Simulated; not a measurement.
# NiTe: the cost of one run

Computed with an electronic-structure code (DFT PBE, scalar-relativistic, plane waves, PAW, unless a step's input says otherwise).

41 further runs of the same task are left out: 41 set aside as unsound or not needed.

**1. The structure to begin with**

The structure is hexagonal, space group P6_3/mmc (No. 194). Conventional cell: a = 4.029 Å, b = 4.029 Å, c = 5.291 Å, α = 90.00°, β = 90.00°, γ = 120.00°. Ni (site symmetry -3m) is surrounded by 2 Ni at 2.65 Å and 6 Te at 2.68 Å. Te (site symmetry -6m2) is surrounded by 6 Ni at 2.68 Å.

Structure file:

```cif
data_structure
_symmetry_space_group_name_H-M 'P 1'
_symmetry_Int_Tables_number 1
_cell_length_a 4.0295
_cell_length_b 4.0295
_cell_length_c 5.2908
_cell_angle_alpha 90.000
_cell_angle_beta 90.000
_cell_angle_gamma 120.000
_cell_volume 74.40
loop_
_atom_site_label
_atom_site_type_symbol
_atom_site_fract_x
_atom_site_fract_y
_atom_site_fract_z
_atom_site_occupancy
Ni1 Ni 0.00000 0.00000 0.00000 1
Ni2 Ni 0.00000 0.00000 0.50000 1
Te1 Te 0.33333 0.66667 0.25000 1
Te2 Te 0.66667 0.33333 0.75000 1
```

This cell was relaxed beforehand with the same method: volume 18.60 Å³/atom, gap on the mesh none (metal).

**2. What is varied**

The energy is mapped over volume and the cell's shape.

First coordinate, volume per atom: 9 values from 17.111 to 20.087 Å³. Second coordinate, c/a of the conventional cell: 9 values from 1.164 to 1.481.

Nothing else is relaxed (symmetry fixes all fractional coordinates). Energies count from the relaxed crystal. Points are written as (first, second).

**3. The run at (17.111 Å³, 1.236)**

Input file input.yaml:

```yaml
crystal:
  lattice:
    - [3.9985758366, 0.0, 0.0]
    - [-1.9992879183, 3.4628682535, 0.0]
    - [0.0, 0.0, 4.9430394493]
  atoms:
    - { symbol: Ni, position: [0.0, 0.0, 0.0] }
    - { symbol: Ni, position: [0.0, 0.0, 0.5] }
    - { symbol: Te, position: [0.3333333333, 0.6666666667, 0.25] }
    - { symbol: Te, position: [0.6666666667, 0.3333333333, 0.75] }
basis:
  ecutwfc: 520.0
kpoints:
  mp_grid: { grid: [12, 12, 8] }
hamiltonian:
  xc: pbe
scf:
  occupations: { method: gaussian, width: 0.15 }
output:
  forces: true
  stress: true
  eigenvalues: true
```

On the command line:

```
$ dft run input.yaml --threads 4 --pin off --max-ram 8192MiB --backend cpu --events-out ev --progress --plain --runs-dir out
```

What time and memory should one allow on 4 threads of Arm Neoverse V1, shared host?

About 5.9 s, with a peak of 0.58 GiB.
